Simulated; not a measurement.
InAg3:

```
In Ag
1.0
     4.14400    0.00000    0.00000
     0.00000    4.14400    0.00000
     0.00000    0.00000    4.14400
In Ag
1 3
Direct
  0.00000 0.00000 0.00000
  0.50000 0.50000 0.00000
  0.50000 0.00000 0.50000
  0.00000 0.50000 0.50000
```

| Item | Value |
| --- | --- |
| Program | unnamed code |
| Task | single point |
| Functional | PBEsol |
| Potentials or basis | all-electron LAPW, scalar-relativistic |
| Cutoff | 233 eV (chosen from the basis error) |
| Basis error allowed | 0.001 eV/atom |
| k mesh | 7 × 7 × 7 |
| Occupations | fermi-dirac, width 0.05 eV |
| Spin | no spin polarisation |

On this cell: pressure -0.4 GPa; largest force zero by symmetry; band gap on the k mesh none (metal or under the smearing width).

The same run follows on a disturbed copy (atoms moved at random, drawn with an rms of 0.05 Å):

```
In Ag
1.0
     4.14400    0.00000    0.00000
     0.00000    4.14400    0.00000
     0.00000    0.00000    4.14400
In Ag
1 3
Direct
  0.99206 0.00300 0.00145
  0.48685 0.48688 0.00920
  0.49827 0.00311 0.50795
  0.99241 0.50192 0.50341
```

What changes?

The energy (extrapolated to zero smearing) moves by +3.3 meV/atom; pressure -0.3 GPa; largest force 0.308 eV/Å; band gap on the k mesh none (metal or under the smearing width).

Forces on the atoms (eV/Å):
```
In   0.009 -0.184  0.080
Ag   0.082  0.291 -0.057
Ag  -0.094 -0.165 -0.046
Ag   0.003  0.058  0.023
```

Run times: of two timed runs behind this (PBEsol single point; inputs of 4 atoms), the shorter took 12 s of wall time and the longer 2.5 min, on 2 threads of Arm Neoverse V2. Launch command: `dft run input.yaml --threads 2 --pin off --max-ram 8192MiB --backend cpu --events-out ev --progress --plain --runs-dir out`. The hosts were shared, so the times are rough. The program was a development build.
